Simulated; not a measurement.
# Cu2O (Cuprite) (Pn-3m): further runs

The runs below take Cu2O (Cuprite) through single point, equation of state, with RPBE+D4.

All numbers are computed with an electronic-structure code; they aren't measurements. Logs are shortened: lines on timing, memory, paths and dates and some standing lists are left out, and cuts for length are marked.

**The experiment to reproduce.**

From “Phonons, Nature of Bonding and Their Relation to Anomalous Thermal Expansion Behavior of M2O (M=Au, Ag, Cu)”, 2013, arxiv:1311.4701, for a bulk crystal of Cu2O: bulk modulus 112 GPa.

The runs below are set against these values where they give the same quantity.

## (1) The structure

It takes space group Pn-3m (No. 224, cubic). The conventional cell has a = 4.260 Å, b = 4.260 Å, c = 4.260 Å, α = 90.00°, β = 90.00°, γ = 90.00°. Around Cu (site symmetry -3m) lie 2 O at 1.84 Å. Around O (site symmetry -43m) lie 4 Cu at 1.84 Å.

## (2) Single point, RPBE+D4, 12.11 Å³/atom (volume scaled by 0.94)

File input.yaml:

```yaml
crystal:
  lattice:
    - [4.1730368231, 0.0, 0.0]
    - [0.0, 4.1730368231, 0.0]
    - [0.0, 0.0, 4.1730368231]
  atoms:
    - { symbol: Cu, position: [0.75, 0.25, 0.75] }
    - { symbol: Cu, position: [0.75, 0.75, 0.25] }
    - { symbol: Cu, position: [0.25, 0.75, 0.75] }
    - { symbol: Cu, position: [0.25, 0.25, 0.25] }
    - { symbol: O, position: [0.5, 0.5, 0.5] }
    - { symbol: O, position: [0.0, 0.0, 0.0] }
hamiltonian:
  xc: rpbe
  pseudopotentials: { kind: paw }
  dispersion: d4
kpoints:
  mp_grid: { grid: [6, 6, 6] }
scf:
  occupations: { method: fermi_dirac, width: 0.05 }
output:
  forces: true
  stress: true
  eigenvalues: true
```

Potentials or basis: built-in PAW.

Command:

```sh
$ dft run input.yaml --threads 2 --pin off --max-ram 5120MiB --backend cpu --events-out ev --progress --plain --runs-dir out
```

What it wrote:

```text
Warning: RAYON_NUM_THREADS=2 ignored (pool sized by the plan → 2); use --threads N
Engine: dft, x86_64-unknown-linux-gnu
Pseudopotentials: kind: paw
Pseudopotential: Cu, paw, valence charge 19, recommended cutoff 420 eV (normal), Cu.paw
Pseudopotential: O, paw, valence charge 6, recommended cutoff 420 eV (normal), O.paw
Functional definition: RPBE
  parameter kappa = 0.804
  parameter beta = 0.06672455060314922
  exchange = rpbe_x(kappa = kappa, mu = beta*pi^2/3)
  correlation = pbe_c(beta = beta)
Crystal: 6 atoms, lattice volume = 72.670 Å³
Basis set: ecut = 420 eV, 1365 PW (Γ), exchange–correlation on 60×60×60 points (8 copies of the dense FFT grid, shifted against one another)
Bands: 53, of which v1, the nominal top of the filled ones, is band 44 counted from 1 (43 counted from 0)
Symmetry: 48 space group operations
Space group: Pn-3m (ITA 224), of the structure as read, at distance tolerance 4.2e-5 Å
k-points: 20 of 216
Non-local potential: Cu, projectors of the file, l = 0: 3, l = 1: 2, l = 2: 3, l = 3: 1
Non-local potential: O, projectors of the file, l = 0: 2, l = 1: 2, l = 2: 1
PAW form: soft (Blöchl's): semilocal exchange-correlation on the pseudo side does not see the compensation charge
PAW frozen core: Cu, regenerated for the run's functional, and the local potential with it (the file was generated under x = pbe(κ = 0.804, μ = 0.2195149727645171), c = pbe(β = 0.06672455060314922))
PAW frozen core: O, regenerated for the run's functional, and the local potential with it (the file was generated under x = pbe(κ = 0.804, μ = 0.2195149727645171), c = pbe(β = 0.06672455060314922))
PAW one-centre angular grid: Cu, 590 points (default); XC on 64 Gauss nodes
PAW one-centre angular grid: O, 110 points (default); XC on 64 Gauss nodes
Initial density: superposition of atomic densities (neutral atoms: chi_scale 0, normalization atom), corrected by the library's trained network
Initial wavefunctions: pseudopotential atomic-orbital guess
Functional: x = rpbe, c = pbe(β = 0.06672455060314922)
SCF iter   1: F=—  HF=-27661.320940 eV  |F-HF|=—  |Δ(HF+E_count)|=         —  Δρ=8.61e-3  dr2=2.89e-2  ethr=1.77e-3  ⟨swp⟩=6.1  Hψ=3832  notcnv=0  defer=2
preconditioner: auto → Resta (q_TF=auto, 2.817 Å⁻¹)  ε∞=10.6  [insulator: Δε(μ)=0.686 eV  Ē_g=10.546 eV  σ=0.050 eV  W_gap=1.00  n_scr=26 (ndim 8)  ℏωp=32.6 eV  f_vac=0.015  D(μ)=0.00/eV (n_scr^D=0)  ε∞_Penn≈10.6]
SCF iter   2: F=—  HF=-27661.320451 eV  |F-HF|=—  |Δ(HF+E_count)|=   4.89e-4  Δρ=5.61e-3  dr2=1.19e-2  ethr=3.28e-5  ⟨swp⟩=2.0  Hψ=2107  notcnv=0  defer=54
SCF iter   3: F=—  HF=-27661.316280 eV  |F-HF|=—  |Δ(HF+E_count)|=   4.17e-3  Δρ=1.44e-3  dr2=7.36e-4  ethr=1.36e-5  ⟨swp⟩=2.7  Hψ=1885  notcnv=0  defer=34
automatic band count: iteration 3 solves 52 bands in place of 53: the levels show a gap, and the empty bands left out lie too high to hold charge; the band table lists the bands solved (type scf.n_extra_bands for more)
SCF iter   4: F=—  HF=-27661.316542 eV  |F-HF|=—  |Δ(HF+E_count)|=   2.62e-4  Δρ=3.71e-4  dr2=5.78e-5  ethr=8.37e-7  ⟨swp⟩=2.2  Hψ=1266  notcnv=0  defer=34
SCF iter   5: F=—  HF=-27661.316398 eV  |F-HF|=—  |Δ(HF+E_count)|=   1.44e-4  Δρ=2.33e-4  dr2=2.10e-5  ethr=6.57e-8  ⟨swp⟩=2.4  Hψ=1540  notcnv=0  defer=34
SCF iter   6: F=—  HF=-27661.316408 eV  |F-HF|=—  |Δ(HF+E_count)|=   9.86e-6  Δρ=5.55e-5  dr2=1.19e-6  ethr=2.39e-8  ⟨swp⟩=2.0  Hψ=1523  notcnv=0  defer=34
SCF iter   7: F=—  HF=-27661.316409 eV  |F-HF|=—  |Δ(HF+E_count)|=   9.18e-7  Δρ=2.09e-5  dr2=2.53e-7  ethr=1.35e-9  ⟨swp⟩=2.9  Hψ=1558  notcnv=0  defer=34
SCF iter   8: F=-27661.316409 eV  HF=-27661.316409 eV  |F-HF|=5.66e-9  |Δ(HF+E_count)|=   1.27e-7  Δρ=2.52e-6  dr2=4.89e-9  ethr=1.14e-10  ⟨swp⟩=6.6  Hψ=3772  notcnv=0
SCF 1 converged in 8 iterations: F = -27661.316409 eV  dr2 = 4.89e-9
SCF converged after 8 iterations
Free energy (F): -27661.316409 eV
Harris-Foulkes:  -27661.316409 eV  (|F-HF|=5.66e-9)
Internal energy: -27661.316386 eV  (E = F + TS)
E sigma→0 (E₀):  -27661.316398 eV
Entropy (-TS):   -0.000023 eV (-0.004 meV/atom)
Fermi energy:    12.674874 eV
--- Per-component energies (eV) ---
  E_band       = -1742.740459
  E_kinetic    = 1549.785494
  E_local      = -19310.097347  (includes V_loc(G=0)·N_el)
  E_nonlocal   = 1671.748832
  E_hartree    = 8442.891113
  E_xc         = -502.054132
  E_vxc        = -644.302694  (∫ρ·V_xc dr)
  E_paw        = -7003.438415  (= ΣΔE_a)
  E_vpaw       = -1895.660313  (= ΣTr[D̂ρ^β])
  E_aug_tail   = 0.006331  (compensation charges beyond the density's cutoff)
  E_ewald      = -12505.546007
  E_disp       = -4.401410  (pairwise vdW)
  E_core_change = -0.210847  (= ΣΔE_core)
  E_smearing   = -0.000023  (= −TS)
  E_closure    = 0.000000  (closes the sum)
  Σ components = -27661.316409   (vs F -27661.316409, Δ=0.00e0)
--- Forces (eV/Å), atoms counted from 1 ---
  atom   1  Cu     0.00000000    -0.00000000     0.00000000
  atom   2  Cu     0.00000000    -0.00000000    -0.00000000
  atom   3  Cu     0.00000000    -0.00000000    -0.00000000
  atom   4  Cu     0.00000000    -0.00000000     0.00000000
  atom   5  O      0.00000000    -0.00000000     0.00000000
  atom   6  O      0.00000000    -0.00000000     0.00000000
  max |Σ_I F_I| component: 5.78e-18 eV/Å
--- Stress (GPa, compression-positive) ---
        8.093794       0.000000       0.000000
        0.000000       8.093794       0.000000
        0.000000       0.000000       8.093794
  P = ⅓ Tr σ = 8.0938 GPa (80.938 kbar)
--- Band table (eV; the first three rows and the last of 20) ---
  k-point 0: bands = ["-100.1369", "-100.1347", "-100.1347", "-100.1347", "-57.6334", "-57.6142", "-57.6142", "-57.6142", "-57.3777", "-57.3777", "-57.3676", "-57.3676", "-57.3676", "-57.3632", "-57.3632", "-57.3632", "-8.5564", "-7.6893", "4.4472", "4.4472", "4.4472", "6.9936", "7.0789", "7.0789", "7.0789", "8.9460", "8.9460", "9.0961", "9.0961", "9.0961", "10.0692", "10.0692", "10.1979", "10.1979", "10.1979", "10.3502", "10.3502", "10.3502", "10.5727", "10.5727", "10.5727", "12.2889", "12.2889", "12.2889", "12.9696", "13.2942", "13.2942", "20.6204", "20.6204", "20.6204", "21.7967", "21.7967"]
  k-point 1: bands = ["-100.1367", "-100.1349", "-100.1348", "-100.1348", "-57.6321", "-57.6155", "-57.6142", "-57.6142", "-57.3771", "-57.3768", "-57.3683", "-57.3674", "-57.3674", "-57.3642", "-57.3634", "-57.3634", "-8.4983", "-7.7469", "4.5261", "4.5577", "4.5577", "6.4447", "6.7909", "6.7909", "7.4737", "8.9992", "9.0971", "9.1253", "9.3097", "9.3097", "10.0550", "10.0908", "10.1323", "10.2376", "10.2376", "10.2412", "10.4142", "10.4142", "10.4200", "10.5461", "10.5461", "11.2871", "12.2141", "12.2141", "13.2126", "13.7720", "14.3731", "20.0894", "20.4070", "20.4737", "20.4737", "21.1997"]
  k-point 2: bands = ["-100.1364", "-100.1353", "-100.1348", "-100.1348", "-57.6286", "-57.6190", "-57.6142", "-57.6142", "-57.3752", "-57.3742", "-57.3702", "-57.3669", "-57.3669", "-57.3669", "-57.3640", "-57.3640", "-8.3392", "-7.9049", "4.7704", "4.8566", "4.8566", "5.7753", "6.2285", "6.2285", "7.9419", "8.9919", "9.1629", "9.4324", "9.6619", "9.6619", "9.8355", "9.9290", "10.0228", "10.1501", "10.1813", "10.1813", "10.3197", "10.3544", "10.4639", "10.4639", "10.7421", "10.7421", "12.0136", "12.0136", "13.8714", "14.9267", "15.1173", "18.3523", "20.1873", "20.1873", "20.2159", "20.4086"]
  k-point 19: bands = ["-100.1355", "-100.1352", "-100.1352", "-100.1352", "-57.6341", "-57.6141", "-57.6141", "-57.6141", "-57.3768", "-57.3768", "-57.3768", "-57.3637", "-57.3637", "-57.3635", "-57.3635", "-57.3635", "-8.3519", "-7.7791", "4.5638", "4.5638", "4.5638", "6.1158", "6.1158", "6.1158", "8.7281", "8.7281", "8.7281", "9.5011", "9.5011", "9.7627", "9.7627", "9.7627", "10.1471", "10.1471", "10.1471", "10.3640", "10.3640", "10.3640", "10.5133", "10.5133", "11.2460", "11.6667", "11.6667", "11.6667", "14.6298", "14.6298", "14.6298", "17.4018", "17.4018", "17.4018", "19.5218", "20.6510"]
```

It took 2 s on 2 threads of Intel Xeon at 2.60GHz (Ice Lake), shared host; peak memory 0.44 GiB.

Results:

- Free energy: -27661.3164 eV
- Pressure: 8.1 GPa
- Band gap on the k mesh: 0.68 eV, direct

Caveat: the pressure holds a Pulay correction of +0.4 GPa for the finite cutoff; the PAW data sets come from PBE, with cores solved anew for the run's functional, which leaves a small shift of forces and pressure.

## (3) Single point, RPBE+D4, 12.37 Å³/atom (volume scaled by 0.96)

input.yaml: that of step 2 with these lines changed.

```diff
@@ -2,5 +2,5 @@
   lattice:
-    - [4.1730368231, 0.0, 0.0]
-    - [0.0, 4.1730368231, 0.0]
-    - [0.0, 0.0, 4.1730368231]
+    - [4.2024253747, 0.0, 0.0]
+    - [0.0, 4.2024253747, 0.0]
+    - [0.0, 0.0, 4.2024253747]
   atoms:
@@ -24 +24,5 @@
   eigenvalues: true
+  write_density: true
+  write_potential: true
+  elf: true
+  volumetric_format: npy
```

Potentials or basis: built-in PAW.

Command:

```sh
$ dft run input.yaml --threads 2 --pin off --max-ram 5120MiB --backend cpu --events-out ev --progress --plain --runs-dir out
```

Wall time 2.8 s (2 threads of Intel Xeon at 2.60GHz (Ice Lake), shared host); peak memory 0.45 GiB.

The run converged. Its results:

```yaml
Free_energy: -27661.3788 eV
Pressure: 5.0 GPa
Band_gap_on_the_k_mesh: 0.63 eV, direct
```

Caveat: the pressure holds a Pulay correction of +0.4 GPa for the finite cutoff; the PAW data sets come from PBE, with cores solved anew for the run's functional, which leaves a small shift of forces and pressure.

## (4) Single point, RPBE+D4, 12.63 Å³/atom (volume scaled by 0.98)

input.yaml: that of step 3 with these lines changed.

```diff
@@ -2,5 +2,5 @@
   lattice:
-    - [4.2024253747, 0.0, 0.0]
-    - [0.0, 4.2024253747, 0.0]
-    - [0.0, 0.0, 4.2024253747]
+    - [4.2314085345, 0.0, 0.0]
+    - [0.0, 4.2314085345, 0.0]
+    - [0.0, 0.0, 4.2314085345]
   atoms:
@@ -24,5 +24 @@
   eigenvalues: true
-  write_density: true
-  write_potential: true
-  elf: true
-  volumetric_format: npy
```

Command:

```sh
$ dft run input.yaml --threads 2 --pin off --max-ram 5120MiB --backend cpu --events-out ev --progress --plain --runs-dir out
```

It took 2.2 s on 2 threads of Intel Xeon at 2.60GHz (Ice Lake), shared host; peak memory 0.45 GiB.

The run converged. Its results:

* Free energy: -27661.4126 eV
* Pressure: 2.2 GPa
* Band gap on the k mesh: 0.58 eV, direct

Caveat: the pressure holds a Pulay correction of +0.4 GPa for the finite cutoff; the PAW data sets come from PBE, with cores solved anew for the run's functional, which leaves a small shift of forces and pressure.

## (5) Single point, RPBE+D4, 12.88 Å³/atom

input.yaml: that of step 4 with these lines changed.

```diff
@@ -2,5 +2,5 @@
   lattice:
-    - [4.2314085345, 0.0, 0.0]
-    - [0.0, 4.2314085345, 0.0]
-    - [0.0, 0.0, 4.2314085345]
+    - [4.26, 0.0, 0.0]
+    - [0.0, 4.26, 0.0]
+    - [0.0, 0.0, 4.26]
   atoms:
```

Command:

```sh
$ dft run input.yaml --threads 2 --pin off --max-ram 5120MiB --backend cpu --events-out ev --progress --plain --runs-dir out
```

It took 2.3 s on 2 threads of Intel Xeon at 2.60GHz (Ice Lake), shared host; peak memory 0.44 GiB.

The run converged. Its results:

| Property | Result |
| --- | --- |
| Free energy | -27661.4212 eV |
| Pressure | -0.3 GPa |
| Band gap on the k mesh | 0.54 eV, direct |

Caveat: the pressure holds a Pulay correction of +0.4 GPa for the finite cutoff; the PAW data sets come from PBE, with cores solved anew for the run's functional, which leaves a small shift of forces and pressure.

## (6) Single point, RPBE+D4, 13.14 Å³/atom (volume scaled by 1.02)

input.yaml: that of step 5 with these lines changed.

```diff
@@ -2,5 +2,5 @@
   lattice:
-    - [4.26, 0.0, 0.0]
-    - [0.0, 4.26, 0.0]
-    - [0.0, 0.0, 4.26]
+    - [4.2882127427, 0.0, 0.0]
+    - [0.0, 4.2882127427, 0.0]
+    - [0.0, 0.0, 4.2882127427]
   atoms:
```

Potentials or basis: built-in PAW.

Command:

```sh
$ dft run input.yaml --threads 2 --pin off --max-ram 5120MiB --backend cpu --events-out ev --progress --plain --runs-dir out
```

Wall time 2.4 s (2 threads of Intel Xeon at 2.60GHz (Ice Lake), shared host); peak memory 0.43 GiB.

It converged, with:

* Free energy: -27661.4067 eV
* Pressure: -2.6 GPa
* Band gap on the k mesh: 0.50 eV, direct

Caveat: the pressure holds a Pulay correction of +0.4 GPa for the finite cutoff; the PAW data sets come from PBE, with cores solved anew for the run's functional, which leaves a small shift of forces and pressure.

## (7) Single point, RPBE+D4, 13.40 Å³/atom (volume scaled by 1.04)

input.yaml: that of step 6 with these lines changed.

```diff
@@ -2,5 +2,5 @@
   lattice:
-    - [4.2882127427, 0.0, 0.0]
-    - [0.0, 4.2882127427, 0.0]
-    - [0.0, 0.0, 4.2882127427]
+    - [4.3160590603, 0.0, 0.0]
+    - [0.0, 4.3160590603, 0.0]
+    - [0.0, 0.0, 4.3160590603]
   atoms:
@@ -24 +24,5 @@
   eigenvalues: true
+  write_density: true
+  write_potential: true
+  elf: true
+  volumetric_format: npy
```

Command:

```sh
$ dft run input.yaml --threads 2 --pin off --max-ram 5120MiB --backend cpu --events-out ev --progress --plain --runs-dir out
```

It took 3 s on 2 threads of Intel Xeon at 2.60GHz (Ice Lake), shared host; peak memory 0.46 GiB.

Results (log left out):

| Item | Value |
| --- | --- |
| Free energy | -27661.3722 eV |
| Pressure | -4.5 GPa |
| Band gap on the k mesh | 0.46 eV, direct |

Caveat: the pressure holds a Pulay correction of +0.4 GPa for the finite cutoff; the PAW data sets come from PBE, with cores solved anew for the run's functional, which leaves a small shift of forces and pressure.

## (8) Single point, RPBE+D4, 13.66 Å³/atom (volume scaled by 1.06)

input.yaml: that of step 7 with these lines changed.

```diff
@@ -2,5 +2,5 @@
   lattice:
-    - [4.3160590603, 0.0, 0.0]
-    - [0.0, 4.3160590603, 0.0]
-    - [0.0, 0.0, 4.3160590603]
+    - [4.3435506235, 0.0, 0.0]
+    - [0.0, 4.3435506235, 0.0]
+    - [0.0, 0.0, 4.3435506235]
   atoms:
@@ -24,5 +24 @@
   eigenvalues: true
-  write_density: true
-  write_potential: true
-  elf: true
-  volumetric_format: npy
```

Command:

```sh
$ dft run input.yaml --threads 2 --pin off --max-ram 5120MiB --backend cpu --events-out ev --progress --plain --runs-dir out
```

It took 2.4 s on 2 threads of Intel Xeon at 2.60GHz (Ice Lake), shared host; peak memory 0.46 GiB.

Results (log left out):

* Free energy: -27661.3199 eV
* Pressure: -6.3 GPa
* Band gap on the k mesh: 0.42 eV, direct

Caveat: the pressure holds a Pulay correction of +0.4 GPa for the finite cutoff; the PAW data sets come from PBE, with cores solved anew for the run's functional, which leaves a small shift of forces and pressure.

## (9) Equation of state, RPBE+D4

Potentials or basis: built-in PAW.

No new run: the results of the series are fitted here.

Results:

- Equilibrium volume: 12.85 Å³/atom
- Bulk modulus: 119 GPa
- Pressure derivative of the bulk modulus: 4.8

Energy against volume, from the lowest point:
```tsv
volume (Å³/atom)	energy (meV/atom)
12.112	17.46
12.369	7.06
12.627	1.42
12.885	0.00
13.142	2.40
13.400	8.16
13.658	16.88
```

Caveat: the potentials were made for another functional, which shifts forces and pressure; the run has no spin polarisation.

## (10) Against experiment

Step 9. Measured bulk modulus of Cu2O: 112 GPa (quoted in “Phonons, Nature of Bonding and Their Relation to Anomalous Thermal Expansion Behavior of M2O (M=Au, Ag, Cu)”, 2013, arxiv:1311.4701). This calculation gives 119 GPa (+6.2 %). The fit is for a static lattice scaled at fixed shape and fixed fractional positions.
